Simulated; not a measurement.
Here is an input file for CaSi2, space group P6/mmm. Write the same calculation for the Python package.

```yaml
crystal:
  lattice: { a: 4.10270828, b: 4.10270828, c: 4.21125, alpha: 90.0, beta: 90.0, gamma: 120.0 }
  space_group: 191
  atoms:
    - { symbol: Ca, position: [0.0, 0.0, 0.0] }
    - { symbol: Si, position: [0.3333333333333, 0.6666666666667, 0.5] }
basis:
  ecutwfc: 450.0
kpoints:
  mp_grid: { grid: [7, 7, 6] }
hamiltonian:
  xc: pbe
  pseudopotentials: { kind: paw }
scf:
  occupations: { method: fermi_dirac, width: 0.05 }
output:
  write_density: true
  write_potential: true
  volumetric_format: cube
  stress: true
```

The program run on that file:
```console
$ dft run input.yaml --threads 1 --pin off --max-ram 3072MiB --backend cpu --events-out ev --progress --plain --runs-dir out
crystal.space_group: 191 is read as P6/mmm: the typed cell holds Ca1Si2 (Ca 1a, Si 2d). Least distances (Å): Ca–Ca 4.103, Ca–Si 3.169, Si–Si 2.369
crystal.space_group generates its sites in this order, which a site index counts, at these fractional coordinates of the primitive cell where crystal.reduce_to_primitive is true, and else of the cell that is read (crystal.supercell repeats the list replica by replica, and crystal.defects acts on that): 0: Ca [0.000000, 0.000000, 0.000000]; 1: Si [0.333333, 0.666667, 0.500000]; 2: Si [0.666667, 0.333333, 0.500000];
Engine: dft, aarch64-unknown-linux-gnu
Pseudopotentials: kind: paw
Pseudopotential: Ca, paw, valence charge 10, recommended cutoff 420 eV (normal), Ca.paw
Pseudopotential: Si, paw, valence charge 4, recommended cutoff 420 eV (normal), Si.paw
Functional definition: PBE
  parameter kappa = 0.804
  parameter beta = 0.06672455060314922
  exchange = pbe_x(kappa = kappa, mu = beta*pi^2/3)
  correlation = pbe_c(beta = beta)
Crystal: 3 atoms, lattice volume = 61.388 Å³
Basis set: ecut = 450 eV, 1329 PW (Γ)
Bands: 13, of which v1, the nominal top of the filled ones, is band 9 counted from 1 (8 counted from 0)
Symmetry: 24 space group operations
Space group: P6/mmm (ITA 191), of the structure as read, at distance tolerance 3.9e-5 Å
k-points: 32 of 294
Non-local potential: Ca, projectors of the file, l = 0: 3, l = 1: 2, l = 2: 2
Non-local potential: Si, projectors of the file, l = 0: 2, l = 1: 2, l = 2: 2
PAW form: soft (Blöchl's): semilocal exchange-correlation on the pseudo side does not see the compensation charge
PAW one-centre angular grid: Ca, 110 points (default); XC on 64 Gauss nodes
PAW one-centre angular grid: Si, 110 points (default); XC on 64 Gauss nodes
Initial density: superposition of atomic densities (neutral atoms: chi_scale 0, normalization atom), corrected by the library's trained network
Initial wavefunctions: pseudopotential atomic-orbital guess
Functional: x = pbe(κ = 0.804, μ = 0.2195149727645171), c = pbe(β = 0.06672455060314922)
SCF iter   1: F=—  HF=-3089.408095 eV  |F-HF|=—  |Δ(HF+E_count)|=         —  Δρ=3.05e-3  dr2=1.91e-2  ethr=1.77e-3  ⟨swp⟩=6.8  Hψ=2918  notcnv=0
preconditioner: auto → none  [metal: Δε(μ)=0.028 eV  Ē_g=7.290 eV  σ=0.050 eV  W_gap=0.14  n_scr=8 (ndim 8)  ℏωp=15.0 eV  f_vac=0.000  D(μ)=1.88/eV (n_scr^D=20)  sad-step TF]
SCF iter   2: F=—  HF=-3089.404079 eV  |F-HF|=—  |Δ(HF+E_count)|=   4.02e-3  Δρ=1.84e-3  dr2=7.41e-3  ethr=1.06e-4  ⟨swp⟩=2.0  Hψ=732  notcnv=0
SCF iter   3: F=—  HF=-3089.401790 eV  |F-HF|=—  |Δ(HF+E_count)|=   2.29e-3  Δρ=2.43e-4  dr2=4.90e-5  ethr=4.12e-5  ⟨swp⟩=2.1  Hψ=690  notcnv=0
SCF iter   4: F=—  HF=-3089.401778 eV  |F-HF|=—  |Δ(HF+E_count)|=   1.25e-5  Δρ=6.47e-5  dr2=2.00e-6  ethr=2.72e-7  ⟨swp⟩=2.0  Hψ=707  notcnv=0
SCF iter   5: F=—  HF=-3089.401778 eV  |F-HF|=—  |Δ(HF+E_count)|=  4.79e-10  Δρ=1.12e-5  dr2=1.18e-7  ethr=1.11e-8  ⟨swp⟩=2.1  Hψ=697  notcnv=0
SCF iter   6: F=-3089.401778 eV  HF=-3089.401778 eV  |F-HF|=1.78e-8  |Δ(HF+E_count)|=   2.34e-9  Δρ=4.05e-6  dr2=2.38e-8  ethr=5.56e-10  ⟨swp⟩=9.1  Hψ=2900  notcnv=0
SCF 1 converged in 6 iterations: F = -3089.401778 eV  dr2 = 2.38e-8
  greatest PAW one-centre occupation: 0.995 electrons in one spin orbital (limit 2), on the Ca atom at site 0 (counted from 0), in its partial waves of l = 0
SCF converged after 6 iterations
Free energy (F): -3089.401778 eV
Harris-Foulkes:  -3089.401778 eV  (|F-HF|=1.78e-8)
Internal energy: -3089.388172 eV  (E = F + TS)
E sigma→0 (E₀):  -3089.394975 eV
Entropy (-TS):   -0.013605 eV (-4.535 meV/atom)
Fermi energy:    8.348764 eV
--- Per-component energies (eV) ---
  E_band       = -110.709453
  E_kinetic    = 360.400337
  E_local      = -781.512291  (includes V_loc(G=0)·N_el)
  E_nonlocal   = 115.082005
  E_hartree    = 265.339940
  E_xc         = -248.694740
  E_vxc        = -266.173447  (∫ρ·V_xc dr)
  E_paw        = -1883.600131  (= ΣΔE_a)
  E_vpaw       = -69.188563  (= ΣTr[D̂ρ^β])
  E_aug_tail   = 0.000004  (compensation charges beyond the density's cutoff)
  E_ewald      = -916.403297
  E_smearing   = -0.013605  (= −TS)
  E_closure    = -0.000000  (closes the sum)
  Σ components = -3089.401778   (vs F -3089.401778, Δ=0.00e0)
--- Stress (GPa, compression-positive) ---
       -0.165422      -0.000000       0.000000
        0.000000      -0.165422      -0.000000
        0.000000      -0.000000       0.967614
  P = ⅓ Tr σ = 0.2123 GPa (2.123 kbar)
--- Band table (eV; the first three rows and the last of 32) ---
  k-point 0: bands = ["-32.4235", "-13.5076", "-13.4297", "-13.4297", "-3.2682", "5.6558", "5.6558", "5.9745", "7.4989", "8.2366", "9.6665", "9.6665", "12.0657"]
  k-point 1: bands = ["-32.4229", "-13.5251", "-13.4284", "-13.4284", "-3.1357", "4.9039", "5.7545", "5.7545", "7.6302", "9.2599", "9.2599", "9.4281", "11.9983"]
  k-point 2: bands = ["-32.4217", "-13.5598", "-13.4257", "-13.4257", "-2.8410", "3.6208", "5.9789", "5.9789", "7.9445", "8.7292", "8.7292", "11.0110", "11.0110"]
  k-point 31: bands = ["-32.4152", "-13.5446", "-13.4903", "-13.4689", "-0.6917", "0.4688", "3.5507", "5.5434", "6.3858", "10.4363", "10.8615", "11.6427", "12.8426"]
```

`scf.py`:
```python
"""Self-consistent field of CaSi2 at the given structure."""

from pathlib import Path
import sys

import dft as az
from ase import Atoms
from ase.io import write
from ase.io.cube import read_cube_data
from ase.units import Bohr
import numpy as np


def main() -> None:
    casi2 = (
        az.Lattice.from_parameters(4.10270828, 4.10270828, 4.21125, alpha=90, beta=90, gamma=120)
        .space_group(191)
        .atom("Ca", (0.0, 0.0, 0.0))
        .atom("Si", (1 / 3, 2 / 3, 0.5))
    )

    # settings of the run
    model = (
        casi2.calculation()
        .basis(450)
        .pseudopotentials("paw")
        .functional("PBE")
        .kpoints(7, 7, 6)
        .occupations("fermi_dirac", width=0.05)
        .potential()
        .stress()
        .density()
        .output_files(volumetric_format="cube")
    )
    try:
        done = model.run()
    except az.NonConvergedError as error:
        sys.exit(f"no convergence: {error}")
    except az.RefusalError as error:
        sys.exit(f"input refused: {error}")
    data = done.report

    print("%-22s %14.5f eV" % ("F = E - TS", data["free_energy_ev"]))
    print("%-22s %14.5f eV" % ("E", data["internal_energy_ev"]))
    print("%-22s %14.5f eV" % ("Harris-Foulkes", data["harris_foulkes_ev"]))
    print("%-22s %14.5f eV" % ("Fermi level", data["fermi_energy_ev"]))

    print(len(data["kpoints_frac"]), "irreducible k-points (fractions, weight)")
    for k, weight in list(zip(data["kpoints_frac"], data["kweights"]))[:20]:
        print("  {:8.4f} {:8.4f} {:8.4f}".format(*k), f"{weight:10.6f}")

    v = done.potential()
    line = v.v_es_ev.mean(axis=(0, 1))
    print("planar mean of the electrostatic potential along the third grid axis (eV):")
    print(np.round(line[:: max(len(line) // 12, 1)], 3))

    image = Atoms([s.symbol for s in done.lattice.sites], positions=[s.position_ang for s in done.lattice.sites], cell=done.lattice.cell_ang, pbc=True)
    write("final.extxyz", image)

    # the stress is positive in compression
    print("pressure by term (GPa)")
    for term, tensor in data["stress_terms_gpa"].items():
        if np.any(tensor):
            print(f"  {term:28s} {np.trace(np.array(tensor)) / 3:12.3f}")
    print(f"  {'total':28s} {np.trace(np.array(data['stress_gpa'])) / 3:12.3f}")

    # cube files hold the density in electrons per cubic bohr
    folder = Path(done.write_results("cubes"))
    print("\n".join((folder / "rho.cube").read_text().splitlines()[: 6 + 3]))
    values, cube_atoms = read_cube_data(str(folder / "rho.cube"))
    print("electrons from the file:", round(values.mean() * cube_atoms.get_volume() / Bohr ** 3, 3))


if __name__ == "__main__":
    main()
```

```console
$ python scf.py
F = E - TS                -3089.40178 eV
E                         -3089.38817 eV
Harris-Foulkes            -3089.40178 eV
Fermi level                   8.34876 eV
32 irreducible k-points (fractions, weight)
    0.0000   0.0000   0.0000   0.003401
    0.0000   0.0000   0.1667   0.006803
    0.0000   0.0000   0.3333   0.006803
    0.0000   0.0000  -0.5000   0.003401
    0.0000   0.1429   0.0000   0.020408
    0.0000   0.1429   0.1667   0.040816
    0.0000   0.1429   0.3333   0.040816
    0.0000   0.1429  -0.5000   0.020408
    0.0000   0.2857   0.0000   0.020408
    0.0000   0.2857   0.1667   0.040816
    0.0000   0.2857   0.3333   0.040816
    0.0000   0.2857  -0.5000   0.020408
    0.0000   0.4286   0.0000   0.020408
    0.0000   0.4286   0.1667   0.040816
    0.0000   0.4286   0.3333   0.040816
    0.0000   0.4286  -0.5000   0.020408
    0.1429   0.1429   0.0000   0.020408
    0.1429   0.1429   0.1667   0.040816
    0.1429   0.1429   0.3333   0.040816
    0.1429   0.1429  -0.5000   0.020408
planar mean of the electrostatic potential along the third grid axis (eV):
[ 0.803  2.067  4.899  7.043  6.896  3.833 -1.957 -6.197 -6.197 -1.957
  3.833  6.896  7.043  4.899  2.067]
pressure by term (GPa)
  kinetic                           627.078
  hartree                           230.839
  ewald                            -797.247
  local_pseudopotential              -1.670
  nonlocal_pseudopotential          112.134
  augmentation                        9.405
  nlcc                             -127.588
  xc                                -52.744
  augmentation_tail                   0.000
  scf_correction                      0.001
  pulay_correction                    0.005
  total                               0.212
dft rho
values in e/bohr^3 (x slowest, z fastest)
    3    0.000000    0.000000    0.000000
   30    0.258433    0.000000    0.000000
   30   -0.129217    0.223810    0.000000
   30    0.000000    0.000000    0.265270
   20   20.000000    0.000000    0.000000    0.000000
   14   14.000000    0.000000    4.476194    3.979055
   14   14.000000    3.876498    2.238097    3.979055
electrons from the file: 18.0
```

Total energies depend on the potentials; only differences at equal settings carry meaning. A total without «per atom» is that of the cell as typed. For a metal this k-point mesh is coarse: on a finer one energies can move by several to tens of meV an atom and pressures by half a GPa or more, differences at one mesh by less. The zero of the levels is a convention of the potentials, so an absolute Fermi energy is no work function. Pressure is positive in compression. The fields are valence quantities on the plane-wave grid; their values near the nuclei depend on the potentials. The structure comes from a database of computed cells and needn't be a stable or known phase. It ran for 2.7 s on 1 thread of Arm Neoverse V2 (shared host), peak memory 0.43 GiB.

(Lines on the test bed's own set-up are left out of the output.)
